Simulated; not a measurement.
Electric field gradients in LiGaH8N4

The cell is a computed structure from the Materials Project (it need not be an observed phase), atoms as given.

```
CELL_PARAMETERS angstrom
6.19117 0.00000 0.00000
0.00000 7.98483 0.00000
-1.60918 0.00000 6.40137
ATOMIC_POSITIONS crystal
Li 0.35303 0.04307 0.59688
Li 0.64697 0.54307 0.40312
Ga 0.84678 0.82628 0.63525
Ga 0.15322 0.32628 0.36475
H 0.22319 0.86072 0.86731
H 0.77681 0.36073 0.13269
H 0.23395 0.73497 0.67815
H 0.76605 0.23497 0.32185
H 0.62048 0.86671 0.26864
H 0.37952 0.36671 0.73136
H 0.87299 0.80764 0.26126
H 0.12701 0.30764 0.73874
H 0.70585 0.99600 0.88795
H 0.29415 0.49600 0.11205
H 0.78224 0.12182 0.72604
H 0.21776 0.62182 0.27396
H 0.61846 0.64450 0.81052
H 0.38154 0.14450 0.18948
H 0.85977 0.55796 0.84068
H 0.14022 0.05796 0.15932
N 0.16872 0.84736 0.70861
N 0.83128 0.34736 0.29139
N 0.74901 0.78987 0.33739
N 0.25099 0.28987 0.66261
N 0.69874 0.01166 0.73252
N 0.30126 0.51166 0.26748
N 0.73811 0.61774 0.73167
N 0.26188 0.11774 0.26833
```

Atoms are numbered from 1 in the order listed; like atoms form one site, named after its first atom.

The numbers come from a DFT calculation (LDA, plane waves and PAW, scalar-relativistic, 420 eV cutoff, Γ-centred 5×4×5 k-points, Fermi–Dirac smearing 0.02 eV).

V_zz is the principal component of the electric field gradient with the largest magnitude, η = (V_xx − V_yy)/V_zz and C_Q = eQV_zz/h. Directions are in the Cartesian axes of the cell vectors above, for the atom listed; none is given where the gradient is under 0.02 or η is above 0.95.

Q: What field gradients does the calculation give at each kind of site?

A: 

```tsv
site	first atom	first shell	V_zz (10²¹ V/m²)	η	direction of V_zz (x, y, z)
Li	1	4 N at 2.12–2.19 Å	0.058	0.37	-0.22 0.53 0.82
Ga	3	4 N at 1.93–1.96 Å	-1.62	0.80	-0.12 0.49 0.86
H5	5	1 N at 1.02 Å	3.70	0.09	0.08 0.13 0.99
H7	7	1 N at 1.02 Å	3.70	0.09	-0.45 0.87 0.21
H9	9	1 N at 1.02 Å	3.78	0.10	0.68 -0.59 0.43
H11	11	1 N at 1.02 Å	3.72	0.11	0.87 0.12 -0.47
H13	13	1 N at 1.02 Å	3.72	0.09	-0.22 -0.13 0.97
H15	15	1 N at 1.03 Å	3.66	0.10	0.51 0.86 -0.06
H17	17	1 N at 1.03 Å	3.67	0.10	0.86 -0.21 -0.47
H19	19	1 N at 1.02 Å	3.73	0.10	0.58 -0.48 0.66
N21	21	2 H at 1.02 Å, 1 Ga at 1.94 Å, 1 Li at 2.17 Å	-5.89	0.61	0.62 0.69 -0.38
N23	23	2 H at 1.02 Å, 1 Ga at 1.93 Å, 1 Li at 2.15 Å	-6.49	0.53	0.28 0.91 0.30
N25	25	2 H at 1.02–1.03 Å, 1 Ga at 1.93 Å, 1 Li at 2.12 Å	-6.27	0.53	0.89 -0.24 0.39
N27	27	2 H at 1.02–1.03 Å, 1 Ga at 1.96 Å, 1 Li at 2.19 Å	-6.10	0.58	0.26 0.72 0.65
```

At H5, H7, H9, H11, H13 and H15 and others V_zz points along its bond to N (within 2°) in each case.

The largest force is 0.6 eV/Å, so the atoms aren't at the calculated equilibrium and relaxing them would move these values.

Hardware: 1 thread of Intel Xeon Platinum 8375C CPU @ 2.90GHz (Ice Lake) (x86_64; 48 cores open to the job, memory cap 2.5 GiB, no GPU), a shared host with a load of 0.5 a core. Wall time 1.7 min, CPU time 1.7 min, peak memory 0.96 GiB.
